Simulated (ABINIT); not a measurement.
Crystal: SrMoO3.

```
CELL_PARAMETERS angstrom
4.08058 0.00000 0.00000
0.00000 4.08058 0.00000
0.00000 0.00000 4.08058
ATOMIC_POSITIONS crystal
Mo 0.00000 0.00000 0.00000
Sr 0.50000 0.50000 0.50000
O 0.00000 0.00000 0.50000
O 0.00000 0.50000 0.00000
O 0.50000 0.00000 0.00000
```

The cell is a database's computed one.

Base run:

- Program: ABINIT 10.8.3 (patched build)
- Functional: WC
- Potentials or basis: JTH PAW PBE v2.0
- Cutoff: 626 eV
- k mesh: 7 × 7 × 7
- Occupations: fermi-dirac, width 0.05 eV
- Spin: no spin polarisation

Its results: band gap on the k mesh none (metal or under the smearing width); pressure -15.3 GPa.

Question: After a change of settings the same cell gave: band gap on the k mesh none (metal or under the smearing width); pressure -10.0 GPa. Which change was it?
A. functional from WC to HCTH407
B. functional from WC to PBEsol; k mesh from 7 × 7 × 7 to 3 × 3 × 3
C. functional from WC to BP86
D. functional from WC to rPW86PBE

Answer: C.

Caveats: so large a pressure means that the cell lies far from this level's equilibrium, or that cutoff or potentials fall short (some runs); the potentials were made for another functional, which shifts forces and pressure (some runs); the PAW data sets were made with another functional, which shifts forces and pressure a little (some runs).

Runs at the PBE level aren't shown here.

Run times: 6 timed runs behind this (inputs of 5 atoms) took 27 s to 3.1 min of wall time each (median 2.5 min), on one thread of Arm Neoverse V1. Among them: PBEsol single point, 27 s; WC band structure, 2.4 min; rPW86PBE band structure, 2.5 min; HCTH407 band structure, 2.5 min; BP86 band structure, 2.5 min. Launch command: `abinit run.abi > log 2>&1`. This isn't a like-for-like benchmark. The hosts were shared with other jobs.
